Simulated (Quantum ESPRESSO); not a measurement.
HgTe (Coloradoite) in Quantum ESPRESSO: the effect of exact exchange

The system is HgTe (Coloradoite).

```xyz
2
Lattice="0.0000 3.2145 3.2145 3.2145 0.0000 3.2145 3.2145 3.2145 0.0000" Properties=species:S:1:pos:R:3 pbc="T T T"
Hg    0.0000    0.0000    0.0000
Te    4.8217    4.8217    4.8217
```

Alike in all runs:

| Quantity | Value |
| --- | --- |
| Program | Quantum ESPRESSO 7.5 |
| Task | single point |
| Functional | PBE0 |
| Potentials or basis | SG15 PBE 1.2 |
| Cutoff | 952 eV |
| Density cutoff | 3810 eV |
| k mesh | 2 × 2 × 2 |
| Occupations | fermi-dirac, width 0.05 eV |
| Spin | no spin polarisation |

```tsv
exact exchange	gap on the mesh (eV)
0.05	none
0.1	none
0.25	?
0.5	2.89
```

**Question.** What does the run with exact exchange 0.25 give?

**Answer.** gap on the mesh 1.12 eV.

Caveats: all runs use coarse meshes; the mesh is coarse for exact exchange, which widens gaps; spin-orbit coupling is left out, which moves the levels of the heavy elements (some runs).

A gap of «none» marks a metal or a gap under the smearing width.

Runs at the PBE level aren't shown here.

Time and hardware: 4 timed runs behind this (PBE0 single point; inputs of 2 atoms) took 46 s to 8 min of wall time each, on 2 MPI ranks of Arm Neoverse V1. The hosts were shared with other jobs.
